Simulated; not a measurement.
Input, command and steps of a relaxation.

```yaml
crystal:
  lattice:
    - [0.0, -7.3346644064, 0.0]
    - [6.3520057042, -3.6673322032, 0.0]
    - [0.0, -2.4448881354, 6.9289143249]
  atoms:
    - { symbol: In, position: [0.0419136799, 0.6666666667, 0.8742589604] }
    - { symbol: In, position: [0.7085803465, 0.3333333333, 0.8742589604] }
    - { symbol: In, position: [0.3752470132, 0.0, 0.8742589604] }
    - { symbol: Ga, position: [0.5418466532, 0.6666666667, 0.3744600404] }
    - { symbol: Ga, position: [0.2085133199, 0.3333333333, 0.3744600404] }
    - { symbol: Tl, position: [0.8751799865, 1.0, 0.3744600404] }
    - { symbol: As, position: [0.6637280251, 0.6666666667, 0.0088159246] }
    - { symbol: As, position: [0.3303946918, 0.3333333333, 0.0088159246] }
    - { symbol: As, position: [0.9970613585, 0.0, 0.0088159246] }
    - { symbol: As, position: [0.1691773085, 0.6666666667, 0.4924680746] }
    - { symbol: As, position: [0.8358439751, 0.3333333333, 0.4924680746] }
    - { symbol: As, position: [0.5025106418, 1.0, 0.4924680746] }
basis:
  ecutwfc: 500
kpoints:
  mp_grid: { grid: [6, 6, 6] }
hamiltonian:
  xc: r2scan
scf:
  occupations: { method: gaussian, width: 0.1 }
output:
  forces: true
  stress: true
  eigenvalues: true
relax:
  adjacent_minimum: "off"
  f_tol: 0.015
  max_steps: 60
  cell: { stress_tol: 0.15 }
```

```bash
dft run input.yaml --threads 2 --pin off --max-ram 5120MiB --backend cpu --events-out ev --progress --plain --runs-dir out
```

Computed with DFT r2SCAN, scalar-relativistic, plane waves, PAW.

Of 5 frames 4 are shown, positions in Å and forces in eV/Å; the SCF threshold varies from step to step. Steps run on the plane waves of an earlier cell, with a Pulay correction in the pressure. The basis is chosen afresh for the last frame, the zero of the energies, and at times for earlier ones too; energy and pressure step there, also at an unchanged geometry.

```xyz
12
Lattice="0.0000 -7.3347 0.0000 6.3520 -3.6673 0.0000 0.0000 -2.4449 6.9289" Properties=species:S:1:pos:R:3:forces:R:3 pbc="T T T" step=1 free_energy_over_end_meV_per_atom=39.01 pressure_GPa=0.38
In    4.2347   -4.8898    6.0577   -0.0085   -0.0251    0.0121
In    2.1173   -8.5571    6.0577    0.0085   -0.0251    0.0121
In    0.0000   -4.8898    6.0577    0.0000    0.0497    0.0078
Ga    4.2347   -7.3347    2.5946    0.0012   -0.0050   -0.0263
Ga    2.1173   -3.6673    2.5946   -0.0012   -0.0050   -0.0263
Tl    6.3520  -11.0020    2.5946    0.0000    0.0073    0.2324
As    4.2347   -7.3347    0.0611    0.0040   -0.0003    0.4911
As    2.1173   -3.6673    0.0611   -0.0040   -0.0003    0.4911
As    0.0000   -7.3347    0.0611    0.0000    0.0022   -1.3295
As    4.2347   -4.8898    3.4123   -1.3032   -0.7425    0.0425
As    2.1173   -8.5571    3.4123    1.3032   -0.7425    0.0425
As    6.3520   -8.5571    3.4123    0.0000    1.4866    0.0505
12
Lattice="0.0000 -7.3542 0.0001 6.3690 -3.6771 0.0000 0.0000 -2.4515 6.9395" Properties=species:S:1:pos:R:3:forces:R:3 pbc="T T T" step=2 free_energy_over_end_meV_per_atom=1.54 pressure_GPa=-0.54
In    4.2021   -4.8975    6.0694   -0.0604    0.0212    0.0164
In    2.1669   -8.5746    6.0694    0.0604    0.0212    0.0164
In    0.0000   -4.9135    6.0697    0.0000   -0.0678   -0.0053
Ga    4.2489   -7.3544    2.5970   -0.0009   -0.0400    0.0355
Ga    2.1201   -3.6773    2.5970    0.0009   -0.0400    0.0355
Tl    6.3690  -11.0314    2.6092    0.0000    0.0520   -0.0328
As    4.2568   -7.3600    0.1231    0.0344   -0.0041   -0.0168
As    2.1122   -3.6829    0.1230   -0.0344   -0.0041   -0.0168
As    0.0000   -7.3422   -0.0978    0.0000    0.0518    0.2508
As    4.0757   -4.9978    3.4235    0.0695    0.1200   -0.1085
As    2.2933   -8.6749    3.4235   -0.0695    0.1200   -0.1085
As    6.3690   -8.3900    3.4262    0.0000   -0.2300   -0.0659
12
Lattice="0.0000 -7.3317 0.0008 6.3551 -3.6658 0.0004 0.0000 -2.4447 6.9133" Properties=species:S:1:pos:R:3:forces:R:3 pbc="T T T" step=3 free_energy_over_end_meV_per_atom=0.10 pressure_GPa=-0.05
In    4.1812   -4.8824    6.0449    0.0045   -0.0188   -0.0041
In    2.1739   -8.5482    6.0453   -0.0045   -0.0188   -0.0041
In    0.0000   -4.8944    6.0483    0.0000    0.0514    0.0041
Ga    4.2477   -7.3348    2.5900    0.0061   -0.0042   -0.0051
Ga    2.1073   -3.6690    2.5896   -0.0061   -0.0042   -0.0051
Tl    6.3551  -11.0034    2.6101    0.0000    0.0066   -0.0357
As    4.2574   -7.3392    0.1210   -0.0197    0.0106    0.0111
As    2.0976   -3.6733    0.1206    0.0197    0.0106    0.0111
As    0.0000   -7.3043   -0.0724    0.0000   -0.0309    0.0377
As    4.0691   -4.9725    3.3969    0.0648    0.0196    0.0010
As    2.2860   -8.6384    3.3974   -0.0648    0.0196    0.0010
As    6.3551   -8.3925    3.4107    0.0000   -0.0413   -0.0118
12
Lattice="0.0000 -7.3291 -0.0011 6.3474 -3.6646 -0.0006 0.0000 -2.4420 6.9156" Properties=species:S:1:pos:R:3:forces:R:3 pbc="T T T" step=5 free_energy_over_end_meV_per_atom=0.00 pressure_GPa=0.02
In    4.1776   -4.8791    6.0454    0.0016    0.0024   -0.0066
In    2.1699   -8.5437    6.0449   -0.0016    0.0024   -0.0066
In    0.0000   -4.8880    6.0502    0.0000   -0.0022    0.0039
Ga    4.2410   -7.3336    2.5912   -0.0049   -0.0031    0.0022
Ga    2.1064   -3.6690    2.5918    0.0049   -0.0031    0.0022
Tl    6.3474  -10.9943    2.5980    0.0000   -0.0026    0.0047
As    4.2502   -7.3360    0.1216    0.0006   -0.0014    0.0043
As    2.0972   -3.6715    0.1221   -0.0006   -0.0014    0.0043
As    0.0000   -7.3041   -0.0730    0.0000   -0.0006    0.0005
As    4.0764   -4.9677    3.3973   -0.0058    0.0034    0.0002
As    2.2711   -8.6323    3.3967    0.0058    0.0034    0.0002
As    6.3474   -8.3960    3.4106    0.0000    0.0029   -0.0092
```

Time: 6.5 min on 2 threads of AMD EPYC 9R45 96-Core Processor (Zen 5), on a shared host, peak memory 2.7 GiB.

Spin–orbit coupling is left out, which can shift energies with elements as heavy as these.